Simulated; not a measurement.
# Barrier of one jump, Li in AlAs

Level of theory: DFT PBE, scalar-relativistic, plane waves, PAW. (420 eV cutoff, 2×3×3 k-mesh, shifted by half a step, Gaussian smearing of 0.02 eV, no spin polarisation)

Host crystal, relaxed:

```
Al As
1.0
     4.04165    0.00000    0.00000
    -2.02083    3.50017    0.00000
     0.00000    0.00000    6.64117
Al As
2 2
Direct
  0.33333 0.66667 0.00070
  0.66667 0.33333 0.50070
  0.33333 0.66667 0.37530
  0.66667 0.33333 0.87530
```

In a supercell of 12 host sites with charge +1, interstitial Li hops to an equivalent place, moving 3.32 Å between the relaxed ends. Climbing-image nudged elastic band at fixed cell with images 0 (start) to 6 (end), the path measured over all atoms, converged to 0.05 eV/Å; the order of the saddle wasn't checked, and the small cell leaves errors of about a tenth of an eV.

Supercell rows in host cell vectors: 0 0 -1; 1 2 0; 1 -1 0. Li was set at (0.000, 0.000, 0.429) of the host cell.

At the relaxed start Li has 3 As at 2.63 Å, 3 Al at 2.79 Å.

**Question.** How high is the barrier, and where does the atom pass?

**Answer.** 0.70 eV at image 3, where Li has 3 As at 2.35 Å, 3 Al at 2.51 Å.

Cost: 1 run of about 4.5 core-minutes, on Arm Neoverse V2 (shared hosts).